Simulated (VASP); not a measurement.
# Cu2O (Cuprite) (Pn-3m) in VASP: a series of runs

The runs below take Cu2O (Cuprite) through band structure, with PBE.

Program: VASP 6.6.1. These are calculated values, not measurements. Logs are shortened: lines on timing, memory, paths and dates and some standing lists are left out, and cuts for length are marked.

**Experimental background.**

“Importance of surface oxygen vacancies for ultrafast hot carrier relaxation and transport in Cu2O”, 2021, arxiv:2103.03167 quotes, for a bulk crystal of Cu2O: band gap 2.17 eV (direct).

The results are compared with them further down.

## (1) The crystal as given

Symmetry: Pn-3m, No. 224, cubic system. Conventional cell: a = 4.260 Å, b = 4.260 Å, c = 4.260 Å, α = 90.00°, β = 90.00°, γ = 90.00°. Cu (site symmetry -3m) is surrounded by 2 O at 1.84 Å. Around O (site symmetry -43m) lie 4 Cu at 1.84 Å.

## (2) Band structure, PBE

The input, POSCAR:

```
Cu2O
1.0
    4.2600000000      0.0000000000      0.0000000000
    0.0000000000      4.2600000000      0.0000000000
    0.0000000000      0.0000000000      4.2600000000
Cu O
4 2
Direct
    0.7500000000      0.2500000000      0.7500000000
    0.7500000000      0.7500000000      0.2500000000
    0.2500000000      0.7500000000      0.7500000000
    0.2500000000      0.2500000000      0.2500000000
    0.5000000000      0.5000000000      0.5000000000
    0.0000000000      0.0000000000      0.0000000000
```

The input, INCAR.step1:

```
SYSTEM = Cu2O
ALGO = Fast
EDIFF = 1E-6
ENCUT = 900
GGA = PE
ISIF = 2
ISMEAR = -1
LASPH = .TRUE.
LCHARG = .TRUE.
LMAXMIX = 4
LREAL = .FALSE.
LWAVE = .FALSE.
NELM = 60
PREC = Accurate
SIGMA = 0.05
```

The input, KPOINTS.step1:

```
k-points
0
G
  6 6 6
  0 0 0
```

The input, INCAR.step2:

```
SYSTEM = Cu2O
ALGO = Fast
EDIFF = 1E-6
ENCUT = 900
GGA = PE
ICHARG = 11
ISIF = 2
ISMEAR = 0
LASPH = .TRUE.
LCHARG = .FALSE.
LMAXMIX = 4
LREAL = .FALSE.
LWAVE = .FALSE.
NELM = 60
PREC = Accurate
SIGMA = 0.05
```

The input, KPOINTS.step2:

```
path GXMGRX,MR
10
line-mode
reciprocal
 0.0000000000  0.0000000000  0.0000000000  G
 0.0000000000  0.5000000000  0.0000000000  X

 0.0000000000  0.5000000000  0.0000000000  X
 0.5000000000  0.5000000000  0.0000000000  M

 0.5000000000  0.5000000000  0.0000000000  M
 0.0000000000  0.0000000000  0.0000000000  G

 0.0000000000  0.0000000000  0.0000000000  G
 0.5000000000  0.5000000000  0.5000000000  R

 0.5000000000  0.5000000000  0.5000000000  R
 0.0000000000  0.5000000000  0.0000000000  X

 0.5000000000  0.5000000000  0.0000000000  M
 0.5000000000  0.5000000000  0.5000000000  R
```

Potentials or basis: VASP PAW PBE potentials, release 64 (Cu, O_h).

Started as:

```bash
cat potpaw_PBE.64/Cu/POTCAR potpaw_PBE.64/O_h/POTCAR > POTCAR
cp INCAR.step1 INCAR
cp KPOINTS.step1 KPOINTS
mpirun -np 1 vasp_std > vasp.out
cp INCAR.step2 INCAR
cp KPOINTS.step2 KPOINTS
mpirun -np 1 vasp_std > vasp.out
```

OUTCAR:

```text
SYSTEM = Cu2O
   EDIFF = 1E-6
   ENCUT = 900
   GGA = PE
   ICHARG = 11
   ISIF = 2
   ISMEAR = 0
   LASPH = .TRUE.
   LREAL = .FALSE.
   NELM = 60
   PREC = Accurate

 ion  position               nearest neighbor table
   1  0.750  0.250  0.750-   5 1.84   6 1.84
   2  0.750  0.750  0.250-   5 1.84   6 1.84
   3  0.250  0.750  0.750-   5 1.84   6 1.84
   4  0.250  0.250  0.250-   5 1.84   6 1.84
   5  0.500  0.500  0.500-   1 1.84   2 1.84   3 1.84   4 1.84
   6  0.000  0.000  0.000-   1 1.84   2 1.84   3 1.84   4 1.84

  LATTYP: Found a simple cubic cell.
 ALAT       =     4.2600000000

  Lattice vectors:

 A1 = (   4.2600000000,   0.0000000000,   0.0000000000)
 A2 = (   0.0000000000,   4.2600000000,   0.0000000000)
 A3 = (   0.0000000000,   0.0000000000,   4.2600000000)

Analysis of symmetry for initial positions (statically):
=====================================================================
 Subroutine PRICEL returns:
 Original cell was already a primitive cell.

 Routine SETGRP: Setting up the symmetry group for a
 simple cubic supercell.

 Subroutine GETGRP returns: Found 48 space group operations
 (whereof 24 operations were pure point group operations)
 out of a pool of 48 trial point group operations.

The static configuration has the point symmetry T_d .
 The point group associated with its full space group is O_h .

Analysis of symmetry for dynamics (positions and initial velocities):
=====================================================================
 Subroutine PRICEL returns:
 Original cell was already a primitive cell.

 Routine SETGRP: Setting up the symmetry group for a
 simple cubic supercell.

 Subroutine GETGRP returns: Found 48 space group operations
 (whereof 24 operations were pure point group operations)
 out of a pool of 48 trial point group operations.

The dynamic configuration has the point symmetry T_d .
 The point group associated with its full space group is O_h .

 Subroutine INISYM returns: Found 48 space group operations
 (whereof 24 operations are pure point group operations),
 and found     1 'primitive' translations

----------------------------------------------------------------------------------------

                                     Primitive cell

  volume of cell :      77.3088

  direct lattice vectors                    reciprocal lattice vectors
     4.260000000  0.000000000  0.000000000     0.234741784  0.000000000  0.000000000
     0.000000000  4.260000000  0.000000000     0.000000000  0.234741784  0.000000000
     0.000000000  0.000000000  4.260000000     0.000000000  0.000000000  0.234741784

  length of vectors
     4.260000000  4.260000000  4.260000000     0.234741784  0.234741784  0.234741784

  position of ions in fractional coordinates (direct lattice)
     0.750000000  0.250000000  0.750000000
     0.750000000  0.750000000  0.250000000
     0.250000000  0.750000000  0.750000000
     0.250000000  0.250000000  0.250000000
     0.500000000  0.500000000  0.500000000
     0.000000000  0.000000000  0.000000000

  ion indices of the primitive-cell ions
   primitive index   ion index
                 1           1
                 2           2
                 3           3
                 4           4
                 5           5
                 6           6

----------------------------------------------------------------------------------------

 KPOINTS: path GXMGRX,MR

Interpolating k-points between supplied coordinates.

 Line segments in fractional coordinates (reciprocal lattice):
    0.000000  0.000000  0.000000  ...  0.000000  0.500000  0.000000
    0.000000  0.500000  0.000000  ...  0.500000  0.500000  0.000000
    0.500000  0.500000  0.000000  ...  0.000000  0.000000  0.000000
    0.000000  0.000000  0.000000  ...  0.500000  0.500000  0.500000
    0.500000  0.500000  0.500000  ...  0.000000  0.500000  0.000000
    0.500000  0.500000  0.000000  ...  0.500000  0.500000  0.500000

 Generated    10 points on each line segment, for a total of     60 k-points:

 Following reciprocal coordinates:
            Coordinates               Weight
  0.000000  0.000000  0.000000      0.016667
  0.000000  0.055556  0.000000      0.016667
  0.000000  0.111111  0.000000      0.016667
  0.000000  0.166667  0.000000      0.016667
  0.000000  0.222222  0.000000      0.016667
  0.000000  0.277778  0.000000      0.016667
[... 16 lines left out ...]
  0.388889  0.388889  0.000000      0.016667
  0.333333  0.333333  0.000000      0.016667
 [... further k-points ...]
   k-points           NKPTS =     60   k-points in BZ     NKDIM =     60   number of bands    NBANDS=     33
   number of dos      NEDOS =    301   number of ions     NIONS =      6
   total plane-waves  NPLWV =  74088
   dimension x,y,z NGX =    42 NGY =   42 NGZ =   42
   dimension x,y,z NGXF=    84 NGYF=   84 NGZF=   84
   ions per type =               4   2
   NGX,Y,Z   is equivalent  to a cutoff of  16.39, 16.39, 16.39 a.u.
   NGXF,Y,Z  is equivalent  to a cutoff of  32.78, 32.78, 32.78 a.u.
 SYSTEM =  Cu2O
   PREC   = accura    normal or accurate (medium, high low for compatibility)
   ISTART =      0    job   : 0-new  1-cont  2-samecut
   ICHARG =     11    charge: 1-file 2-atom 10-const
   ISPIN  =      1    spin polarized calculation?
   LNONCOLLINEAR =      F non collinear calculations
   LSORBIT =      F    spin-orbit coupling
   LASPH  =      T    aspherical Exc in radial PAW
   ENCUT  =  900.0 eV  66.15 Ry    8.13 a.u.  10.42 10.42 10.42*2*pi/ulx,y,z
   NELM   =     60;   NELMIN=  2; NELMDL=  0     # of ELM steps
   EDIFF  = 0.1E-05   stopping-criterion for ELM
   LREAL  =      F    real-space projection
   EDIFFG = 0.1E-04   stopping-criterion for IOM
   NSW    =      0    number of steps for IOM
   IBRION =     -1    ionic relax: 0-MD 1-quasi-New 2-CG
   NFREE  =      0    steps in history (QN), initial steepest desc. (CG)
   ISIF   =      2    stress and relaxation
   ISYM   =      2    0-nonsym 1-usesym 2-fastsym
   POTIM  = 0.5000    time-step for ionic-motion
   TEBEG  =    0.0;   TEEND  =   0.0 temperature during run
   PSTRESS=    0.0 pullay stress
   NELECT =      56.0000    total number of electrons
   NUPDOWN=      -1.0000    fix difference up-down
   EMIN   =  10.00;   EMAX   =-10.00  energy-range for DOS
   EFERMI =   0.00;   METHOD = LEGACY
   ISMEAR =     0;   SIGMA  =   0.05  broadening in eV -4-tet -1-fermi 0-gaus
   EFERMI_NEDOS =   21; number of points for ismear=-14 and -15
   IALGO  =     68    algorithm
   IMIX   =      4    mixing-type and parameters
     AMIX     =   0.40;   BMIX     =  1.00
     AMIX_MAG =   1.60;   BMIX_MAG =  1.00
  volume/ion in A,a.u.               =      12.88        86.95
  Fermi-wavevector in a.u.,A,eV,Ry     =   1.470261  2.778391 29.411289  2.161669
  Thomas-Fermi vector in A             =   2.585540
   LORBIT       =      0    0 simple, 1 ext, 2 COOP (PROOUT), +10 PAW based schemes
   GGA     = PE    functional components
   LHFCALC =     F    Hartree Fock is set to
   AEXX    =    0.0000 exact exchange contribution
   IVDW    =     0    specifies the selected vdW correction
   LEPSILON=     F    determine dielectric tensor
   LRPA    =     F    only Hartree local field effects (RPA)
 non-spin polarized calculation
 RMM-DIIS sequential band-by-band and
 Gauss-broadening in eV      SIGMA  =   0.05
  energy-cutoff  :      900.00
  volume of cell :       77.31
 maximum number of plane-waves:      4780
 NGX is ok and might be reduce to    42

 number of electron      55.9999996 magnetization

 Free energy of the ion-electron system (eV)
  ---------------------------------------------------
  ext. energy  EPLUGINS =         0.00000000
  ---------------------------------------------------
  free energy    TOTEN  =       -26.70209826 eV

  energy without entropy =      -26.70209826  energy(sigma->0) =      -26.70209826

 E-fermi :   5.2166     XC(G=0): -11.0478

 val. band max:        4.9731408817   @ k =   0.0000   0.0000   0.0000
 cond. band min:       5.5117253657   @ k =   0.0000   0.0000   0.0000
 fundamental gap:      0.5385844841
 Fermi energy:         5.2166055819

 k-point     1 :       0.0000    0.0000    0.0000
  band No.  band energies     occupation
      1     -15.1884      2.00000
      2     -14.4506      2.00000
      3      -2.2754      2.00000
      4      -2.2754      2.00000
      5      -2.2754      2.00000
      6       0.1095      2.00000
[... 25 lines left out ...]
     32      12.9285      0.00000
     33      12.9548      0.00000

 k-point     2 :       0.0000    0.0556    0.0000
  band No.  band energies     occupation
      1     -15.1827      2.00000
      2     -14.4561      2.00000
      3      -2.2679      2.00000
      4      -2.2638      2.00000
      5      -2.2638      2.00000
      6      -0.0389      2.00000
[... 25 lines left out ...]
     32      12.8715      0.00000
     33      13.0305      0.00000

 k-point     3 :       0.0000    0.1111    0.0000
  band No.  band energies     occupation
      1     -15.1659      2.00000
      2     -14.4723      2.00000
      3      -2.2449      2.00000
      4      -2.2294      2.00000
      5      -2.2294      2.00000
      6      -0.2299      2.00000
[... 25 lines left out ...]
     32      12.7771      0.00000
     33      12.9353      0.00000

 k-point     4 :       0.0000    0.1667    0.0000
  band No.  band energies     occupation
      1     -15.1383      2.00000
      2     -14.4990      2.00000
      3      -2.2063      2.00000
      4      -2.1730      2.00000
      5      -2.1730      2.00000
      6      -0.4355      2.00000
[... 673 lines left out ...]
     32       8.8577      0.00000
     33      11.8388      0.00000

 k-point    23 :       0.3889    0.3889    0.0000
  band No.  band energies     occupation
      1     -14.8424      2.00000
      2     -14.7554      2.00000
      3      -2.3791      2.00000
      4      -2.2317      2.00000
      5      -1.3334      2.00000
      6      -1.1721      2.00000
[... 25 lines left out ...]
     32       8.9972      0.00000
     33      11.9961      0.00000

 k-point    24 :       0.3333    0.3333    0.0000
  band No.  band energies     occupation
      1     -14.8967      2.00000
      2     -14.7111      2.00000
      3      -2.3592      2.00000
      4      -2.0587      2.00000
      5      -1.4191      2.00000
      6      -1.2250      2.00000
[... 25 lines left out ...]
     32       9.3662      0.00000
     33      11.7778      0.00000

 [... further k-points ...]

------------------------ aborting loop because EDIFF is reached ----------------------------------------

  FORCE on cell =-STRESS in cart. coord.  units (eV):
  Direction    XX          YY          ZZ          XY          YZ          ZX
  --------------------------------------------------------------------------------------
  -------------------------------------------------------------------------------------
  Total       19.0335239     19.0335239     19.0335239      0.0000000     -0.0000000      0.0000000
  in kB      394.4581986    394.4581986    394.4581986      0.0000000     -0.0000000      0.0000000
  external PRESSURE =     394.4581986 kB  Pullay stress =       0.0000000 kB

 VOLUME and BASIS-vectors are now :
 -----------------------------------------------------------------------------
  energy-cutoff  :      900.00
  volume of cell :       77.31
      direct lattice vectors                 reciprocal lattice vectors
     4.260000000  0.000000000  0.000000000     0.234741784  0.000000000  0.000000000
     0.000000000  4.260000000  0.000000000     0.000000000  0.234741784  0.000000000
     0.000000000  0.000000000  4.260000000     0.000000000  0.000000000  0.234741784

 POSITION                                       TOTAL-FORCE (eV/Angst)
 -----------------------------------------------------------------------------------
      3.19500      1.06500      3.19500        -0.000000     -0.000000      0.000000
      3.19500      3.19500      1.06500         0.000000     -0.000000     -0.000000
      1.06500      3.19500      3.19500        -0.000000      0.000000      0.000000
      1.06500      1.06500      1.06500        -0.000000      0.000000      0.000000
      2.13000      2.13000      2.13000         0.000000      0.000000     -0.000000
      0.00000      0.00000      0.00000         0.000000      0.000000     -0.000000
 -----------------------------------------------------------------------------------
    total drift:                                0.000000      0.000000     -0.000000

  FREE ENERGIE OF THE ION-ELECTRON SYSTEM (eV)
  ---------------------------------------------------
  free  energy   TOTEN  =       -26.7020982612 eV

  energy  without entropy=      -26.7020982612  energy(sigma->0) =      -26.70209826
```

Wall time 3.3 min (1 thread of Intel Xeon Platinum 8559C (Emerald Rapids), shared host); peak memory 0.42 GiB.

What came out:

```yaml
Band_gap_on_the_k_mesh: 0.54 eV, direct
Band_gap_along_the_path: 0.54 eV, direct
```

Levels at the corners of the path, in eV from the valence-band top:
```
point  band 25  band 26  band 27  band 28  band 29  band 30  band 31  band 32
    Γ    -1.57     0.00     0.00     0.00     0.54     1.25     1.25     7.96
    X    -1.20    -1.20    -0.39    -0.39     2.27     2.27     4.24     4.24
    X    -1.20    -1.20    -0.39    -0.39     2.27     2.27     4.24     4.24
    M    -1.21    -1.21    -0.65    -0.65     1.92     1.92     3.86     3.86
    M    -1.21    -1.21    -0.65    -0.65     1.92     1.92     3.86     3.86
    Γ    -1.57     0.00     0.00     0.00     0.54     1.25     1.25     7.96
    Γ    -1.57     0.00     0.00     0.00     0.54     1.25     1.25     7.95
    R    -0.99    -0.57    -0.57    -0.57     2.46     2.46     2.47     4.90
    R    -0.99    -0.57    -0.57    -0.57     2.46     2.46     2.47     4.90
    X    -1.20    -1.20    -0.39    -0.39     2.27     2.27     4.24     4.24
    M    -1.21    -1.21    -0.65    -0.65     1.92     1.92     3.86     3.86
    R    -0.99    -0.57    -0.57    -0.57     2.46     2.46     2.46     4.90
```

Caveat: the cutoff is under 1.25 times the usual one of these potentials, so pressure, stress and relaxed cells hold a basis-set (Pulay) error; the log is that of the step along the path at fixed density, whose energy, stress, charges and moments have no meaning.

(Continued in part 2 of 2.)
